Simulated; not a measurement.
ScPd: a vibration from a frozen displacement

Computed with DFT PBEsol, scalar-relativistic, plane waves, PAW. The runs took a 420 eV cutoff, a Γ-centred 14×14×14 mesh and Gaussian smearing (0.15 eV). No spin polarisation. Energies are free energies at this smearing, counted from the undisturbed cell; pressure is positive in compression.

Zero of the scan (as given, not relaxed at this level; it stands at -1.8 GPa, and it needn't be the usual structure):

```
Sc Pd
1.0
     3.28300    0.00000    0.00000
     0.00000    3.28300    0.00000
     0.00000    0.00000    3.28300
Sc Pd
1 1
Cartesian
  1.6415 1.6415 1.6415
  0.0000 0.0000 0.0000
```

Every Sc atom is moved by x along the Cartesian unit vector (-0.577, -0.577, -0.577); the cell and all other atoms stay fixed. The cell's volume is 35.38 Å³; the moved atoms weigh 44.956 u together and the others 106.420 u. Some rows repeat others by symmetry and weren't run.

| x (Å) | ΔE (meV/cell) | total force on the moved atoms along the move (eV/Å) | pressure (GPa) |
| --- | --- | --- | --- |
| -0.5000 | 477.35 | 2.3521 | 6.6258 |
| -0.4375 | 345.75 | 1.8729 | 4.4957 |
| -0.3750 | 241.65 | 1.4700 | 2.7207 |
| -0.3125 | 160.67 | 1.1309 | 1.2759 |
| -0.2500 | 99.20 | 0.8440 | 0.1347 |
| -0.1875 | 54.29 | 0.5989 | -0.7295 |
| -0.1250 | 23.69 | 0.3843 | -1.3397 |
| -0.0625 | 5.86 | 0.1881 | -1.7061 |
| 0.0000 | 0.00 | 0.0000 | -1.8286 |
| 0.0625 | 5.86 | -0.1881 | -1.7061 |
| 0.1250 | 23.69 | -0.3843 | -1.3397 |
| 0.1875 | 54.29 | -0.5989 | -0.7295 |
| 0.2500 | 99.20 | -0.8440 | 0.1347 |
| 0.3125 | 160.67 | -1.1309 | 1.2759 |
| 0.3750 | 241.65 | -1.4700 | 2.7207 |
| 0.4375 | 345.75 | -1.8729 | 4.4957 |
| 0.5000 | 477.35 | -2.3521 | 6.6258 |

Task: What frequency belongs to this motion?

Result: The force constant is k = −dF/dx = 3.010 eV/Å², from the parabola through x = -0.0625, 0 and 0.0625. In every cell the moved atoms swing against the rest, so the mass is μ = m₁m₂/(m₁ + m₂) = 31.605 u, and ν̃ = 521.5 cm⁻¹ × √(|k|/μ) = 161 cm⁻¹, at this cell's pressure of -1.8 GPa. To first order in x, and within 1 %, the force on every atom lies along the move and, within each of the two groups, in proportion to the atom's mass, so this is itself a mode at the zone centre of this cell.

Task: How far does the harmonic law reach?

Result: At x = -0.500 Å, kx²/2 = 376.20 meV against the computed 477.35 meV (+26.9 %): the well stiffens in this direction at large amplitude.

Task: The pressure changes with x². What does that say about the frequency under compression?

Result: With E = k(V)x²/2, k ∝ V^(−2γ) and x scaling with the cell as V^(1/3), P − P0 = −∂E/∂V = (2γ − 2/3) ΔE/V. At x = 0.1250 Å, V(P − P0) = 35.38 × 0.48894 / 160.2 eV = 107.98 meV and ΔE = 23.69 meV, so γ = 1/3 + V(P − P0)/(2ΔE) = 2.61. This is the Grüneisen parameter of the motion under uniform scaling of the cell: shrinking the cell evenly by 1 % in volume raises the frequency by about 2.61 %.

In a metal these slopes depend on the k mesh and the smearing.

Time and hardware: 9 of the runs behind this (PBEsol single point; inputs of 2 atoms) took 5.9 to 25 s of wall time each (median 17 s), on one thread of Arm Neoverse V1. Launch command: `dft run input.yaml --threads 1 --pin off --max-ram 2560MiB --backend cpu --events-out ev --progress --plain --runs-dir out`. The hosts were shared with other jobs. The program was a development build.
